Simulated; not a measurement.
**NbRh under changes of volume**

One of the cells (15.383 Å³/atom); the others are scaled copies at fixed shape and fractional positions:

```
Rh Nb
1.0
     2.84200    0.00000    0.00000
     0.00000    2.84200    0.00000
     0.00000    0.00000    3.80900
Rh Nb
1 1
Direct
  0.50000 0.50000 0.50000
  0.00000 0.00000 0.00000
```

```yaml
Program: an electronic-structure code
Functional: PBEsol
Potentials_or_basis: built-in PAW
Cutoff: "420 eV (not typed: the program's choice for these potentials)"
k_mesh: 9 × 9 × 7
Occupations: fermi-dirac, width 0.05 eV
Spin: no spin polarisation
```

| volume (Å³/atom) | energy over the lowest point (meV/atom) | pressure (GPa) |
| --- | --- | --- |
| 14.460 | 39.88 | 15.9 |
| 14.767 | 15.56 | 9.6 |
| 15.075 | ? | ? |
| 15.383 | 0.00 | -1.0 |
| 15.690 | 6.54 | -5.6 |
| 15.998 | 21.31 | -9.6 |
| 16.306 | 43.46 | -13.2 |

Question: What does the run at 15.075 Å³/atom give?

Answer: Energy over the lowest point 2.66 meV/atom; pressure 4.0 GPa.

Worked out: A Birch-Murnaghan fit of order 3 (a polynomial in V^(-2/3)) to the other rows has its minimum at 15.31 Å³/atom with B0 = V·E''(V) = 244 GPa and B' = 4.5 at fixed shape and positions, which overstates the stiffness. It gives 2.64 meV/atom at 15.075 Å³/atom, against the run's 2.66, and -dE/dV = 3.9 GPa, against 4.0.

Energies are extrapolated to zero smearing.

Caveats: the PAW data sets come from PBE, with cores solved anew for the run's functional, which leaves a small shift of forces and pressure.

Time and hardware: 7 timed runs behind this (PBEsol single point; inputs of 2 atoms) took 1.3 to 2.1 s of wall time each (median 1.6 s), on 2 threads of AMD EPYC (Zen 3). Launch command: `dft run input.yaml --threads 2 --pin off --max-ram 5632MiB --backend cpu --events-out ev --progress --plain --runs-dir out`. The hosts were shared with other jobs. The program was a development build.
